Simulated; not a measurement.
# TiSe2: response to strain

TiSe2 is deformed so: zz strain of -3 %. What stress and forces result, by LAPW, PAW and all-electron datasets made for the crystal?

A COD entry behind a cell of this session may itself be a prediction, so a difference from it is no test against experiment.

Program: an electronic-structure code. Level of theory: DFT PBE, scalar-relativistic. These are calculated values, not measurements.

### Step 1. The structure to begin with

Symmetry: P-3m1, No. 164, trigonal system. Conventional cell: a = 3.536 Å, b = 3.536 Å, c = 6.004 Å, α = 90.00°, β = 90.00°, γ = 120.00°. Ti (site symmetry -3m) has 6 Se at 2.55 Å as nearest neighbours. Se (site symmetry 3m) has 3 Ti at 2.55 Å as nearest neighbours.

As a file:

```xyz
3
Lattice="3.5360 0.0000 0.0000 -1.7680 3.0623 0.0000 0.0000 0.0000 6.0040" Properties=species:S:1:pos:R:3 pbc="T T T"
Ti    0.0000    0.0000    0.0000
Se    0.0000    2.0415    1.5322
Se    1.7680    1.0208    4.4718
```

Atoms are numbered in the order of the input: Ti1, Se2, Se3.

### Step 2. The deformed structure

Space group P-3m1 before, P-3m1 after.

### Step 3. Full-potential LAPW

Contents of input.yaml:

```yaml
crystal:
  lattice:
    - [3.5360018066, 0.0, 0.0]
    - [-1.7680009033, 3.0622673924, 0.0]
    - [0.0, 0.0, 5.82388]
  atoms:
    - { symbol: Ti, position: [0.0, 0.0, 0.0] }
    - { symbol: Se, position: [0.3333333333, 0.6666666667, 0.2552] }
    - { symbol: Se, position: [0.6666666667, 0.3333333333, 0.7448] }
kpoints:
  mp_grid: { grid: [12, 12, 6] }
  band_path:
    path:
      - [0.0, 0.0, 0.0]
      - [0.5, 0.0, 0.0]
      - [0.3333333333, 0.3333333333, 0.0]
      - [0.0, 0.0, 0.0]
      - [0.0, 0.0, 0.5]
      - [0.5, 0.0, 0.5]
      - [0.3333333333, 0.3333333333, 0.5]
      - [0.0, 0.0, 0.5]
      - [0.5, 0.0, 0.5]
    npoints: 5
scf:
  occupations: { method: fermi_dirac, width: 0.03 }
hamiltonian:
  xc: pbe
  pseudopotentials: { kind: all_electron, lapw: { basis_error: 0.001 } }
output:
  forces: true
  stress: true
  eigenvalues: true
```

The run is started by

```bash
$ dft run input.yaml --threads 1 --pin off --max-ram 6144MiB --backend cpu --events-out ev --progress --plain --runs-dir out
```

The log of the run, shortened:

```text
LAPW: plane waves up to 8.525 Å⁻¹, error target 1.0e-3 eV per atom; small_component_spin mean_spin; Ti in spheres of 1.267 Å, 12 of its electrons in bands, Dirac shells []; Se in spheres of 1.258 Å, 24 of its electrons in bands, Dirac shells []
[...]
Pseudopotentials: kind: all_electron
Pseudopotential: Ti, LAPW, valence charge 12, Koelling and Harmon's equation, gaussian nucleus
Pseudopotential: Se, LAPW, valence charge 24, Koelling and Harmon's equation, gaussian nucleus
Functional definition: PBE
[...]
Crystal: 3 atoms, lattice volume = 63.062 Å³
Basis set: ecut = 276.8991592326451 eV, 663 PW (Γ), exchange–correlation at level 2
Bands: 36, of which v1, the nominal top of the filled ones, is band 30 counted from 1 (29 counted from 0)
Symmetry: 12 space group operations
Space group: P-3m1 (ITA 164), of the structure as read, at distance tolerance 4.0e-5 Å
k-points: 100 of 864
[...]
SCF iter   1: F=—  HF=-155488.356774 eV  |F-HF|=—  |Δ(HF+E_count)|=         —  Δρ=3.41e-2  dr2=1.01e0  ethr=1.68e-3  ⟨swp⟩=2.0  Hψ=23504  notcnv=0
[...]
the basis was enlarged: its passes take 277.9 KiB over the memory plan, 1 of 1 planned eigensolver slots
[...]
SCF iter   8: F=-155487.957481 eV  HF=-155487.957481 eV  |F-HF|=7.80e-9  |Δ(HF+E_count)|=   9.05e-8  Δρ=3.53e-6  dr2=5.20e-9  ethr=6.40e-11  ⟨swp⟩=3.0  Hψ=11572  notcnv=0
[...]
NSCF: frozen V_eff on 41 k-points
SCF converged after 8 iterations
Free energy (F): -155487.957481 eV
[...]
E sigma→0 (E₀):  -155487.956608 eV
Entropy (-TS):   -0.001745 eV (-0.582 meV/atom)
Fermi energy:    10.742969 eV
[...]
--- Forces (eV/Å), atoms counted from 1 ---
  atom   1  Ti    -0.00000000     0.00000000     0.00000000
  atom   2  Se     0.00000000    -0.00000000     0.52019339
  atom   3  Se     0.00000000     0.00000000    -0.52019339
[...]
--- Stress (GPa, compression-positive) ---
        3.163730      -0.000000       0.000000
       -0.000000       3.163730      -0.000000
        0.000000      -0.000000       6.589857
  P = ⅓ Tr σ = 4.3058 GPa (43.058 kbar)
--- Band table (eV; the first three rows and the last of 100) ---
[...]
```

Wall time 59 s (1 thread of Arm Neoverse V1, shared host); peak memory 0.66 GiB.

This run gives: pressure 4.31 GPa; no gap; largest force 0.520 eV/Å.

### Step 4. PAW on the default files

Contents of input.yaml:

```yaml
crystal:
  lattice:
    - [3.5360018066, 0.0, 0.0]
    - [-1.7680009033, 3.0622673924, 0.0]
    - [0.0, 0.0, 5.82388]
  atoms:
    - { symbol: Ti, position: [0.0, 0.0, 0.0] }
    - { symbol: Se, position: [0.3333333333, 0.6666666667, 0.2552] }
    - { symbol: Se, position: [0.6666666667, 0.3333333333, 0.7448] }
kpoints:
  mp_grid: { grid: [12, 12, 6] }
scf:
  occupations: { method: fermi_dirac, width: 0.03 }
hamiltonian:
  xc: pbe
  pseudopotentials: { kind: paw }
output:
  forces: true
  stress: true
  eigenvalues: true
  efg: { contact_densities: true }
  write_density: true
  write_potential: true
  elf: true
  volumetric_format: npy
```

The run is started by

```bash
$ dft run input.yaml --threads 1 --pin off --max-ram 6144MiB --backend cpu --events-out ev --progress --plain --runs-dir out
```

The log of the run, shortened:

```text
[...]
Pseudopotentials: kind: paw
Pseudopotential: Ti, paw, valence charge 12, recommended cutoff 420 eV (normal)
Pseudopotential: Se, paw, valence charge 16, recommended cutoff 420 eV (normal)
Functional definition: PBE
[...]
Crystal: 3 atoms, lattice volume = 63.062 Å³
Basis set: ecut = 420 eV, 1237 PW (Γ), exchange–correlation on 48×48×80 points (8 copies of the dense FFT grid, shifted against one another)
Bands: 27, of which v1, the nominal top of the filled ones, is band 22 counted from 1 (21 counted from 0)
Symmetry: 12 space group operations
Space group: P-3m1 (ITA 164), of the structure as read, at distance tolerance 4.0e-5 Å
k-points: 100 of 864
[...]
SCF iter   1: F=—  HF=-13441.119833 eV  |F-HF|=—  |Δ(HF+E_count)|=         —  Δρ=2.93e-3  dr2=1.18e-2  ethr=1.77e-3  ⟨swp⟩=6.0  Hψ=10290  notcnv=0
[...]
  atom   2  Se     0.00000000     0.00000000     0.52001880
  atom   3  Se     0.00000000    -0.00000000    -0.52001880
[...]
--- Stress (GPa, compression-positive) ---
        3.166796      -0.000000      -0.000000
        0.000000       3.166796      -0.000000
       -0.000000      -0.000000       6.588100
  P = ⅓ Tr σ = 4.3072 GPa (43.072 kbar)
--- PAW observables at the nuclei: V_zz in 10²¹ V/m², potentials from the cell's mean, atoms counted from 1 ---
  atom   1  Ti V_zz =    -2.421914   η = 0.0000   by run symmetry: allowed
            electrostatic potential = -2527.258722 V   contact ρ = 56785.086697 e/Å³
  atom   2  Se V_zz =    -2.073384   η = 0.0000   by run symmetry: allowed
            electrostatic potential = -4711.790390 V   contact ρ = 262884.387686 e/Å³
  atom   3  Se V_zz =    -2.073384   η = 0.0000   by run symmetry: allowed
            electrostatic potential = -4711.790390 V   contact ρ = 262884.387686 e/Å³
--- Band table (eV; the first three rows and the last of 100) ---
[... band rows left out ...]
[...]
```

Wall time 12 s (1 thread of Arm Neoverse V1, shared host); peak memory 0.47 GiB.

In short: pressure 4.31 GPa; no gap; largest force 0.520 eV/Å; Vzz Ti1 -2.42 (η = 0.00), Se2 -2.07 (η = 0.00) (10²¹ V/m²).

Density in a lattice plane of the grid's cell (edges 3.54 and 5.82 Å, at 0.000 of the third edge), which holds Ti.

Values in e/Å³, 12 rows by 8 columns:
```
 5.54  2.78  0.42  0.22  0.22  0.22  0.42  2.78
 0.32  0.27  0.27  0.34  0.39  0.34  0.27  0.27
 0.10  0.13  0.23  0.39  0.48  0.39  0.24  0.13
 0.06  0.08  0.15  0.27  0.34  0.27  0.15  0.08
 0.03  0.04  0.07  0.12  0.15  0.12  0.07  0.04
 0.02  0.02  0.04  0.06  0.08  0.06  0.04  0.02
 0.03  0.04  0.07  0.12  0.15  0.12  0.07  0.04
 0.06  0.08  0.15  0.27  0.34  0.27  0.15  0.08
 0.10  0.13  0.24  0.39  0.48  0.39  0.23  0.13
 0.32  0.27  0.27  0.34  0.39  0.34  0.27  0.27
 5.54  2.78  0.42  0.22  0.22  0.22  0.42  2.78
10.15  6.43  0.72  0.17  0.15  0.17  0.72  6.43
```
Columns run along the first of these edges and rows up along the second, over one cell in 8 and 12 even steps from the bottom left corner. Atoms in the plane (fractional): Ti at (0.00, 0.00).

ELF in the same plane.

Ten even steps from ' ' (0.00) to '@' (0.74):
```
--**%%==..::======::..==%%**
%%%%**::::++######++::::**%%
--::::::++%%@@@@@@%%++::::::
    ::++%%@@@@@@@@@@%%++::  
....--**%%@@@@@@@@@@%%**--..
....--**%%@@@@@@@@@@%%**--..
  ..::==##%%@@@@@@%%**==::..
    ..::==**######**==::..  
        ..::::--::::..      
            ......          
        ..::::--::::..      
    ..::==**######**==::..  
  ..::==**%%@@@@@@%%##==::..
....--**%%@@@@@@@@@@%%**--..
....--**%%@@@@@@@@@@%%**--..
    ::++%%@@@@@@@@@@%%++::  
--::::::++%%@@@@@@%%++::::::
%%%%**::::++######++::::**%%
--**%%==..::======::..==%%**
  ::##++....::--::....++##::
```
Columns run along the first of these edges and rows up along the second, over one cell in 14 and 20 even steps from the bottom left corner. Atoms in the plane (fractional): Ti at (0.00, 0.00).

Both are smooth fields of the valence electrons: close to the nuclei they are not physical.

The highest ELF values outside the cores: 0.86 beside Se, off the lines to its neighbours, 0.8 Å from Se; 0.81 on the Se–Ti line, 0.9 Å from Se.

### Step 5. Datasets made for this crystal

input.yaml, as its differences from that of step 4:

```diff
@@ -15,3 +15,3 @@
   xc: pbe
-  pseudopotentials: { kind: paw }
+  pseudopotentials: { kind: all_electron, datasets: crystal }
 output:
@@ -21,5 +21 @@
   efg: { contact_densities: true }
-  write_density: true
-  write_potential: true
-  elf: true
-  volumetric_format: npy
```

The run is started by

```bash
$ dft run input.yaml --threads 1 --pin off --max-ram 6144MiB --backend cpu --events-out ev --progress --plain --runs-dir out
```

The log of the run, shortened:

```text
[...]
Pseudopotentials: kind: all_electron
Pseudopotential: Ti, paw, valence charge 12, recommended cutoff 220 eV (normal), Koelling and Harmon's equation, gaussian nucleus
Pseudopotential: Se, paw, valence charge 16, recommended cutoff 220 eV (normal), Koelling and Harmon's equation, gaussian nucleus
Functional definition: PBE
[...]
Crystal: 3 atoms, lattice volume = 63.062 Å³
Basis set: ecut = 220 eV, 465 PW (Γ), exchange–correlation on 40×40×64 points (8 copies of the dense FFT grid, shifted against one another)
Bands: 12, of which v1, the nominal top of the filled ones, is band 8 counted from 1 (7 counted from 0)
Symmetry: 12 space group operations
Space group: P-3m1 (ITA 164), of the structure as read, at distance tolerance 4.0e-5 Å
k-points: 100 of 864
[...]
--- Stress (GPa, compression-positive) ---
        3.159384       0.000000       0.000000
       -0.000000       3.159384      -0.000000
        0.000000      -0.000000       6.585898
  P = ⅓ Tr σ = 4.3016 GPa (43.016 kbar)
  It holds what live shells' own plane waves past their cutoff add
--- PAW observables at the nuclei: V_zz in 10²¹ V/m², potentials from the cell's mean, atoms counted from 1 ---
  atom   1  Ti V_zz =    -2.377341   η = 0.0000   by run symmetry: allowed
            electrostatic potential = -2527.145480 V   contact ρ = 56832.527616 e/Å³
  atom   2  Se V_zz =    -2.099367   η = 0.0000   by run symmetry: allowed
            electrostatic potential = -4711.745528 V   contact ρ = 262954.834263 e/Å³
  atom   3  Se V_zz =    -2.099367   η = 0.0000   by run symmetry: allowed
            electrostatic potential = -4711.745528 V   contact ρ = 262954.834263 e/Å³
--- Band table (eV; the first three rows and the last of 100) ---
  k-point 0: bands = ["-3.4325", "-1.8038", "5.1978", "8.1658", "8.1658", "11.1069", "11.1182", "11.1182", "11.1187", "11.1187"]
[...]
```

Wall time 22 s (1 thread of Arm Neoverse V1, shared host); peak memory 0.7 GiB.

This run gives: pressure 4.30 GPa; no gap; largest force 0.520 eV/Å; Vzz Ti1 -2.38 (η = 0.00), Se2 -2.10 (η = 0.00) (10²¹ V/m²).

### Step 6. Stress and forces compared

Stress (GPa, compression positive):

| method | xx | yy | zz | yz | xz | xy |
| --- | --- | --- | --- | --- | --- | --- |
| LAPW | 3.16 | 3.16 | 6.59 | 0.00 | 0.00 | 0.00 |
| PAW | 3.17 | 3.17 | 6.59 | 0.00 | 0.00 | 0.00 |
| crystal datasets | 3.16 | 3.16 | 6.59 | 0.00 | 0.00 | 0.00 |

Forces (eV/Å):

| atom | LAPW x | LAPW y | LAPW z | PAW x | PAW y | PAW z | crystal datasets x | crystal datasets y | crystal datasets z |
| --- | --- | --- | --- | --- | --- | --- | --- | --- | --- |
| Ti1 | 0.000 | 0.000 | 0.000 | 0.000 | 0.000 | 0.000 | 0.000 | 0.000 | 0.000 |
| Se2 | 0.000 | 0.000 | 0.520 | 0.000 | 0.000 | 0.520 | 0.000 | 0.000 | 0.520 |
| Se3 | 0.000 | 0.000 | -0.520 | 0.000 | 0.000 | -0.520 | 0.000 | 0.000 | -0.520 |

| method | pressure (GPa) | largest force (eV/Å) | Vzz Ti1 (10²¹ V/m²) | Vzz Se2 (10²¹ V/m²) | SCF cycles, all passes |
| --- | --- | --- | --- | --- | --- |
| LAPW | 4.31 | 0.520 | – | – | 8 |
| PAW | 4.31 | 0.520 | -2.42 | -2.07 | 6 |
| crystal datasets | 4.30 | 0.520 | -2.38 | -2.10 | 11 |

### Step 7. Results

| quantity | value |
| --- | --- |
| pressure | LAPW 4.31, PAW 4.31, crystal datasets 4.30 GPa |
| largest shear or deviatoric stress (LAPW) | 2.28 GPa |

What this shows: The largest part of the stress beyond the pressure is 2.28 GPa in size, in the zz component; the atoms are carried along and not relaxed. No run of the undeformed cell stands beside it, so the pressure holds what the given cell had before the change. PAW: stress within 0.01 GPa of LAPW, forces within 1 meV/Å. Crystal datasets: stress within 0.01 GPa of LAPW, forces within 1 meV/Å.
